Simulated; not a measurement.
A relaxation computed with an electronic-structure code, from input to last step.

```yaml
crystal:
  lattice:
    - [4.668, 0.0, 0.0]
    - [0.0, 4.668, 0.0]
    - [0.0, 0.0, 4.668]
  atoms:
    - { symbol: Be, position: [0.844, 0.844, 0.844] }
    - { symbol: Be, position: [0.656, 0.156, 0.344] }
    - { symbol: Be, position: [0.344, 0.656, 0.156] }
    - { symbol: Be, position: [0.156, 0.344, 0.656] }
    - { symbol: Au, position: [0.15, 0.15, 0.15] }
    - { symbol: Au, position: [0.35, 0.85, 0.65] }
    - { symbol: Au, position: [0.65, 0.35, 0.85] }
    - { symbol: Au, position: [0.85, 0.65, 0.35] }
basis:
  ecutwfc: 420
kpoints:
  mp_grid: { grid: [8, 8, 8] }
hamiltonian:
  xc: pbe
scf:
  occupations: { method: gaussian, width: 0.1 }
output:
  forces: true
  stress: true
  eigenvalues: true
  write_density: true
  write_potential: true
  elf: true
  volumetric_format: npy
relax:
  adjacent_minimum: "off"
  f_tol: 0.005
  max_steps: 80
  cell: { stress_tol: 0.05 }
```

```bash
dft run input.yaml --threads 2 --pin off --max-ram 5120MiB --backend cpu --events-out ev --progress --plain --runs-dir out
```

Theory: DFT PBE, scalar-relativistic, plane waves, PAW.

Of 6 frames 6 are shown, positions in Å and forces in eV/Å; the SCF threshold varies from step to step. Steps run on the plane waves of an earlier cell, with a Pulay correction in the pressure. The basis is chosen afresh for the last frame, the zero of the energies, and at times for earlier ones too; energy and pressure step there, also at an unchanged geometry.

```xyz
8
Lattice="4.6680 0.0000 0.0000 0.0000 4.6680 0.0000 0.0000 0.0000 4.6680" Properties=species:S:1:pos:R:3:forces:R:3 pbc="T T T" step=1 free_energy_over_end_meV_per_atom=6.67 pressure_GPa=4.71
Be    3.9398    3.9398    3.9398    0.0497    0.0497    0.0497
Be    3.0622    0.7282    1.6058   -0.0497   -0.0497    0.0497
Be    1.6058    3.0622    0.7282    0.0497   -0.0497   -0.0497
Be    0.7282    1.6058    3.0622   -0.0497    0.0497   -0.0497
Au    0.7002    0.7002    0.7002    0.0748    0.0748    0.0748
Au    1.6338    3.9678    3.0342   -0.0748   -0.0748    0.0748
Au    3.0342    1.6338    3.9678    0.0748   -0.0748   -0.0748
Au    3.9678    3.0342    1.6338   -0.0748    0.0748   -0.0748
8
Lattice="4.7452 0.0000 0.0000 0.0000 4.7452 0.0000 0.0000 0.0000 4.7452" Properties=species:S:1:pos:R:3:forces:R:3 pbc="T T T" step=2 free_energy_over_end_meV_per_atom=3.44 pressure_GPa=-2.92
Be    4.0079    4.0079    4.0079    0.0243    0.0243    0.0243
Be    3.1099    0.7373    1.6353   -0.0243   -0.0243    0.0243
Be    1.6353    3.1099    0.7373    0.0243   -0.0243   -0.0243
Be    0.7373    1.6353    3.1099   -0.0243    0.0243   -0.0243
Au    0.7179    0.7179    0.7179    0.0324    0.0324    0.0324
Au    1.6547    4.0273    3.0905   -0.0324   -0.0324    0.0324
Au    3.0905    1.6547    4.0273    0.0324   -0.0324   -0.0324
Au    4.0273    3.0905    1.6547   -0.0324    0.0324   -0.0324
8
Lattice="4.7158 0.0000 0.0000 0.0000 4.7158 0.0000 0.0000 0.0000 4.7158" Properties=species:S:1:pos:R:3:forces:R:3 pbc="T T T" step=3 free_energy_over_end_meV_per_atom=0.74 pressure_GPa=-0.29
Be    3.9841    3.9841    3.9841    0.0231    0.0231    0.0231
Be    3.0895    0.7316    1.6262   -0.0231   -0.0231    0.0231
Be    1.6262    3.0895    0.7316    0.0231   -0.0231   -0.0231
Be    0.7316    1.6262    3.0895   -0.0231    0.0231   -0.0231
Au    0.7147    0.7147    0.7147    0.0385    0.0385    0.0385
Au    1.6432    4.0011    3.0726   -0.0385   -0.0385    0.0385
Au    3.0726    1.6432    4.0011    0.0385   -0.0385   -0.0385
Au    4.0011    3.0726    1.6432   -0.0385    0.0385   -0.0385
8
Lattice="4.7133 0.0000 0.0000 0.0000 4.7133 0.0000 0.0000 0.0000 4.7133" Properties=species:S:1:pos:R:3:forces:R:3 pbc="T T T" step=4 free_energy_over_end_meV_per_atom=0.28 pressure_GPa=-0.11
Be    3.9847    3.9847    3.9847    0.0133    0.0133    0.0133
Be    3.0852    0.7286    1.6281   -0.0133   -0.0133    0.0133
Be    1.6281    3.0852    0.7286    0.0133   -0.0133   -0.0133
Be    0.7286    1.6281    3.0852   -0.0133    0.0133   -0.0133
Au    0.7224    0.7224    0.7224    0.0192    0.0192    0.0192
Au    1.6342    3.9908    3.0790   -0.0192   -0.0192    0.0192
Au    3.0790    1.6342    3.9908    0.0192   -0.0192   -0.0192
Au    3.9908    3.0790    1.6342   -0.0192    0.0192   -0.0192
8
Lattice="4.7117 0.0000 0.0000 0.0000 4.7117 0.0000 0.0000 0.0000 4.7117" Properties=species:S:1:pos:R:3:forces:R:3 pbc="T T T" step=5 free_energy_over_end_meV_per_atom=0.12 pressure_GPa=0.00
Be    3.9867    3.9867    3.9867    0.0001    0.0001    0.0001
Be    3.0809    0.7251    1.6308   -0.0001   -0.0001    0.0001
Be    1.6308    3.0809    0.7251    0.0001   -0.0001   -0.0001
Be    0.7251    1.6308    3.0809   -0.0001    0.0001   -0.0001
Au    0.7296    0.7296    0.7296    0.0003    0.0003    0.0003
Au    1.6262    3.9821    3.0855   -0.0003   -0.0003    0.0003
Au    3.0855    1.6262    3.9821    0.0003   -0.0003   -0.0003
Au    3.9821    3.0855    1.6262   -0.0003    0.0003   -0.0003
8
Lattice="4.7117 0.0000 0.0000 0.0000 4.7117 0.0000 0.0000 0.0000 4.7117" Properties=species:S:1:pos:R:3:forces:R:3 pbc="T T T" step=6 free_energy_over_end_meV_per_atom=0.00 pressure_GPa=0.00
Be    3.9867    3.9867    3.9867    0.0001    0.0001    0.0001
Be    3.0809    0.7251    1.6308   -0.0001   -0.0001    0.0001
Be    1.6308    3.0809    0.7251    0.0001   -0.0001   -0.0001
Be    0.7251    1.6308    3.0809   -0.0001    0.0001   -0.0001
Au    0.7296    0.7296    0.7296    0.0003    0.0003    0.0003
Au    1.6262    3.9821    3.0855   -0.0003   -0.0003    0.0003
Au    3.0855    1.6262    3.9821    0.0003   -0.0003   -0.0003
Au    3.9821    3.0855    1.6262   -0.0003    0.0003   -0.0003
```

It took 60 s on 2 threads of Arm Neoverse V2, on a shared host, peak memory 0.47 GiB.

Spin–orbit coupling is left out, which can shift energies with elements as heavy as these.